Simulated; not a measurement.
Two-dimensional strain map in CsSnBr₃

All numbers below come from DFT PBEsol, scalar-relativistic, plane waves, PAW. Settings: plane waves to 420 eV, k-mesh 6×6×6 (Γ-centred), Gaussian smearing 0.05 eV. No spin polarisation. Energies are free energies at this smearing, counted from the undisturbed cell; pressure is positive in compression.

Zero of the scan (as given, not relaxed at this level; it stands at -0.8 GPa, and it needn't be the usual structure):

```
CELL_PARAMETERS angstrom
5.83901 0.00000 0.00000
0.00000 5.83901 0.00000
0.00000 0.00000 5.83901
ATOMIC_POSITIONS crystal
Cs 0.00000 0.00000 0.00000
Sn 0.50000 0.50000 0.50000
Br 0.50000 0.00000 0.50000
Br 0.50000 0.50000 0.00000
Br 0.00000 0.50000 0.50000
```

The cell is strained by p along both x and y and by q along z, fractional coordinates fixed. Points are written (p, q).

Energy above the undisturbed cell in meV/atom (a dash: not computed):

| p \ q | -0.050 | 0.000 | 0.050 |
| --- | --- | --- | --- |
| -0.050 | ? | 18.4 | 31.1 |
| 0.000 | 7.1 | 0.0 | 21.0 |
| 0.050 | ? | 45.6 | 73.9 |

Task: Fill in the withheld energies.

Result: (-0.050, -0.050): 35.1; (0.050, -0.050): 44.7.

Symmetry holds off the tilts and polar distortions that many cubic perovskites undergo.

Timing: 9 of the runs behind this (PBEsol single point; inputs of 5 atoms) took 6.7 to 16 s of wall time each (median 13 s), on one thread (processor not recorded). The program was a development build.
